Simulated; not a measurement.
**BeH4NF3: field gradients at two levels of theory**

Cell: a Materials Project structure (computed, not necessarily an observed phase).

```
Be H N F
1.0
     4.37138    0.00000    0.00000
     0.00000    6.01780    0.00000
     0.00000    0.00000   13.95821
Be H N F
4 16 4 12
Direct
  0.59155 0.52861 0.61837
  0.90845 0.47139 0.11837
  0.40845 0.02861 0.88163
  0.09155 0.97139 0.38163
  0.00507 0.05659 0.71638
  0.49493 0.94341 0.21638
  0.99493 0.55659 0.78362
  0.50507 0.44341 0.28362
  0.21047 0.95161 0.62463
  0.28953 0.04839 0.12463
  0.78953 0.45161 0.87537
  0.71047 0.54839 0.37537
  0.82028 0.94776 0.62298
  0.67972 0.05224 0.12298
  0.17972 0.44776 0.87702
  0.32028 0.55224 0.37702
  0.00747 0.19738 0.61206
  0.49253 0.80262 0.11206
  0.99253 0.69738 0.88794
  0.50747 0.30262 0.38794
  0.01253 0.03782 0.64326
  0.48747 0.96218 0.14326
  0.98747 0.53782 0.85674
  0.51253 0.46219 0.35674
  0.86730 0.44857 0.56686
  0.63270 0.55143 0.06686
  0.13270 0.94857 0.93314
  0.36730 0.05143 0.43313
  0.43234 0.38029 0.68533
  0.06766 0.61971 0.18533
  0.56766 0.88029 0.81467
  0.93234 0.11971 0.31467
  0.51328 0.76881 0.60835
  0.98672 0.23119 0.10835
  0.48672 0.26881 0.89165
  0.01328 0.73119 0.39165
```

Atoms are numbered from 1 in the order listed; like atoms form one site, named after its first atom.

First run. Method: Kohn–Sham DFT, PBE, plane waves and PAW, scalar-relativistic, 420 eV cutoff, Γ-centred 6×4×2 k-points, Fermi–Dirac smearing 0.02 eV.

```json
{"site": "Be", "atom": "1", "V_zz (10²¹ V/m²)": "1.18", "η": "0.16"}
{"site": "H5", "atom": "5", "V_zz (10²¹ V/m²)": "3.32", "η": "0.02"}
{"site": "H9", "atom": "9", "V_zz (10²¹ V/m²)": "2.60", "η": "0.01"}
{"site": "H13", "atom": "13", "V_zz (10²¹ V/m²)": "2.64", "η": "0.00"}
{"site": "H17", "atom": "17", "V_zz (10²¹ V/m²)": "2.34", "η": "0.05"}
{"site": "N", "atom": "21", "V_zz (10²¹ V/m²)": "1.50", "η": "0.08"}
{"site": "F25", "atom": "25", "V_zz (10²¹ V/m²)": "5.41", "η": "0.53"}
{"site": "F29", "atom": "29", "V_zz (10²¹ V/m²)": "5.32", "η": "0.57"}
{"site": "F33", "atom": "33", "V_zz (10²¹ V/m²)": "6.38", "η": "0.73"}
```

Second run. The same atoms and settings, except that the functional is r2SCAN and the cutoff is 500 eV.

(1) What does the second run give?

Results:

(1) 

| site | atom | V_zz | η | change of V_zz |
| --- | --- | --- | --- | --- |
| Be | 1 | 1.17 | 0.16 | -0.01 |
| H5 | 5 | 3.26 | 0.02 | -0.06 |
| H9 | 9 | 2.52 | 0.01 | -0.08 |
| H13 | 13 | 2.56 | 0.00 | -0.08 |
| H17 | 17 | 2.26 | 0.05 | -0.08 |
| N | 21 | 1.57 | 0.08 | +0.07 |
| F25 | 25 | 5.33 | 0.58 | -0.08 |
| F29 | 29 | 5.22 | 0.57 | -0.10 |
| F33 | 33 | 6.26 | 0.72 | -0.12 |

The largest change of V_zz is on F33, from 6.38 to 6.26. In per cent, |V_zz| changes by -1 on Be, -4 to -2 on H, +4 on N, -2 to -1 on F (all sites that start above 0.5).

The lattice is static: at room temperature ammonium may turn and average the couplings of its hydrogen.
For the first run: The largest force is 0.4 eV/Å, so the atoms aren't at the calculated equilibrium and relaxing them would move these values.
For the second run: The largest force is 0.7 eV/Å, so the atoms aren't at the calculated equilibrium and relaxing them would move these values.

Time and hardware: of two timed runs behind this (inputs of 36 atoms), the shorter took 2.1 min of wall time and the longer 3.8 min, on one thread of Arm Neoverse V1. Launch command: `dft run input.yaml --threads 1 --pin off --max-ram 2560MiB --backend cpu --events-out ev --progress --plain --runs-dir out`. The hosts were shared, so the times are rough. The program was a development build.
